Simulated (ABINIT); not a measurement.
Runs of ABINIT 10.8.3 (patched build) on BN. Symmetry: P6_3/mmc, No. 194, hexagonal system. Conventional cell: a = 2.498 Å, b = 2.498 Å, c = 6.636 Å, α = 90.00°, β = 90.00°, γ = 120.00°. Around N (site symmetry -6m2) lie 3 B at 1.44 Å. B (site symmetry -6m2) is surrounded by 3 N at 1.44 Å. 

```csv
level,cell,gap on the mesh (eV),pressure (GPa),relaxed volume (Å³/atom)
PBE,relaxed to 20 GPa,3.94,20.0,-
PBE+D3,relaxed,(a),0.0,9.36
PBE,relaxed to 5 GPa,4.17,5.0,-
PBE+D2,relaxed,4.11,0.0,8.45
PBE+D3(BJ),relaxed,(b),0.0,9.08
PBE,relaxed to 30 GPa,3.86,30.0,-
PBE,relaxed to 10 GPa,4.09,10.0,-
```

Alike in all rows: task relaxation of cell and atoms; potentials or basis JTH PAW PBE v2.0; no spin polarisation; k mesh 12 × 12 × 4; cutoff (eV) 707; smearing fermi-dirac 0.05 eV.

Estimate the missing entries.

(a) 4.30; (b) 4.27.

Caveats: the atomic spheres overlap; this functional lacks dispersion, which binds the layers, so the pressure and a relaxed spacing across them are unreliable (some runs); the volume moved by over 15 % (some runs).

A k mesh can miss the band edges.

Timing: 7 timed runs behind this (inputs of 4 atoms) took 3.2 to 4.9 min of wall time each (median 3.9 min), on one thread of Arm Neoverse V1 or Arm Neoverse V2. Among them: PBE+D3(BJ) cell relaxation, 3.2 min; PBE+D3 cell relaxation, 4.3 min. Each time covers all that its run computed. The hosts were shared, so the times are rough.
